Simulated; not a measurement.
A run of the program is set up as follows.

input

```
crystal:
  lattice:
    - [4.143, 0.0, 0.0]
    - [-2.0715, 3.5879432479, 0.0]
    - [0.0, 0.0, 7.034]
  atoms:
    - { symbol: Eu, position: [0.0, 0.0, 0.0], spin: 7.0 }
    - { symbol: Mn, position: [0.6666666667, 0.3333333333, 0.38], spin: 4.0 }
    - { symbol: Mn, position: [0.3333333333, 0.6666666667, 0.62], spin: 4.0 }
    - { symbol: P, position: [0.6666666667, 0.3333333333, 0.74] }
    - { symbol: P, position: [0.3333333333, 0.6666666667, 0.26] }
hamiltonian:
  xc: hse06
  pseudopotentials: { kind: paw }
magnetization:
  spin_polarized: true
kpoints:
  mp_grid: { grid: [6, 6, 4] }
  band_path:
    path:
      - [[0.0, 0.0, 0.0], [0.5, 0.0, 0.0], [0.3333333333, 0.3333333333, 0.0], [0.0, 0.0, 0.0], [0.0, 0.0, 0.5], [0.5, 0.0, 0.5], [0.3333333333, 0.3333333333, 0.5], [0.0, 0.0, 0.5]]
      - [[0.5, 0.0, 0.5], [0.5, 0.0, 0.0]]
      - [[0.3333333333, 0.3333333333, 0.0], [0.3333333333, 0.3333333333, 0.5]]
    npoints: 4
scf:
  occupations: { method: fermi_dirac, width: 0.05 }
  n_extra_bands: 12
output:
  forces: true
  stress: true
  eigenvalues: true
  fatbands: false
```

Predict the largest force.

0.500 eV/Å.

Predict the net moment.

16.87 μB per cell.

Levels at the corners of the path, in eV from the Fermi level:
Spin up:
| point | band 34 | band 35 | band 36 | band 37 | band 38 | band 39 | band 40 | band 41 |
| --- | --- | --- | --- | --- | --- | --- | --- | --- |
| Γ | -1.08 | 0.35 | 0.49 | 0.49 | 1.43 | 2.17 | 2.63 | 2.78 |
| M | -1.13 | -1.13 | -1.01 | -0.93 | 1.46 | 3.72 | 3.79 | 5.29 |
| K | -1.14 | -1.09 | -1.09 | -1.08 | 3.18 | 3.94 | 3.94 | 4.09 |
| Γ | -1.08 | 0.35 | 0.49 | 0.49 | 1.43 | 2.17 | 2.63 | 2.78 |
| A | -1.08 | -1.06 | -0.21 | -0.21 | 2.05 | 2.75 | 2.86 | 2.86 |
| L | -1.13 | -1.10 | -0.56 | -0.44 | 1.03 | 2.62 | 3.25 | 4.20 |
| H | -1.12 | -1.10 | -1.06 | -1.06 | 2.71 | 2.71 | 4.18 | 4.79 |
| A | -1.08 | -1.06 | -0.21 | -0.21 | 2.05 | 2.75 | 2.86 | 2.86 |
| L | -1.13 | -1.10 | -0.56 | -0.44 | 1.03 | 2.62 | 3.25 | 4.20 |
| M | -1.13 | -1.13 | -1.01 | -0.93 | 1.46 | 3.72 | 3.79 | 5.29 |
| K | -1.14 | -1.09 | -1.09 | -1.08 | 3.18 | 3.94 | 3.94 | 4.09 |
| H | -1.12 | -1.10 | -1.06 | -1.06 | 2.71 | 2.71 | 4.18 | 4.79 |
Spin down:
```
point  band 16  band 17  band 18  band 19  band 20  band 21  band 22  band 23  band 24  band 25
    Γ    -3.07    -3.07    -2.78    -2.78    -2.68     1.08     1.08     2.05     2.54     2.57
    M    -4.67    -3.58    -3.21    -3.12    -2.86    -0.32     1.19     1.28     1.96     1.98
    K    -4.86    -4.69    -3.34    -3.08    -3.08     0.30     1.13     1.47     1.47     2.34
    Γ    -3.07    -3.07    -2.78    -2.78    -2.68     1.08     1.08     2.05     2.54     2.57
    A    -4.10    -3.16    -3.16    -2.67    -2.67     1.48     1.48     1.98     1.98     2.04
    L    -5.10    -3.46    -3.23    -2.84    -2.72     0.50     0.54     1.13     1.55     2.10
    H    -4.78    -4.17    -4.02    -3.12    -3.12     0.50     1.12     1.12     1.32     2.07
    A    -4.10    -3.16    -3.16    -2.67    -2.67     1.48     1.48     1.98     1.98     2.04
    L    -5.10    -3.46    -3.23    -2.84    -2.72     0.50     0.54     1.13     1.55     2.10
    M    -4.67    -3.58    -3.21    -3.12    -2.86    -0.32     1.19     1.28     1.96     1.98
    K    -4.86    -4.69    -3.34    -3.08    -3.08     0.30     1.13     1.47     1.47     2.34
    H    -4.78    -4.17    -4.02    -3.12    -3.12     0.50     1.12     1.12     1.32     2.07
```

Caveat: the magnetic or orbital state may not be the lowest; spin-orbit coupling is left out, which moves the levels of the heavy elements; only a ferromagnetic start was run, and an antiferromagnetic order may lie lower in energy; the PAW data sets come from PBE, with cores solved anew for the run's functional, which leaves a small shift of forces and pressure. The state reached can hang on the start; a lower one may exist.

**What was measured.**

From “Magnetic phase crossover in strongly correlated EuMn2P2”, 2022, arxiv:2209.01707, for a bulk crystal of EuMn2P2: band gap 0.2 eV (from transport).

Against the measured gap of EuMn2P2, 0.2 eV (from transport; “Magnetic phase crossover in strongly correlated EuMn2P2”, 2022, arxiv:2209.01707), the calculated 0.00 eV is off by -0.20 eV. Spin-orbit coupling on Eu is left out. The value is that of HSE06 on a finite k mesh, which can miss the band edges, without temperature or zero-point motion. The run's magnetic order (collinear spin, ferromagnetic start) needn't be the measured crystal's.

Timing: the HSE06 band structure behind this (5 atoms in its input) needed 5.2 min (wall time) on one NVIDIA H100 GPU, with 2 threads of AMD EPYC 7R13 (Zen 3). The host was shared, so the time is rough. The program was a development build.
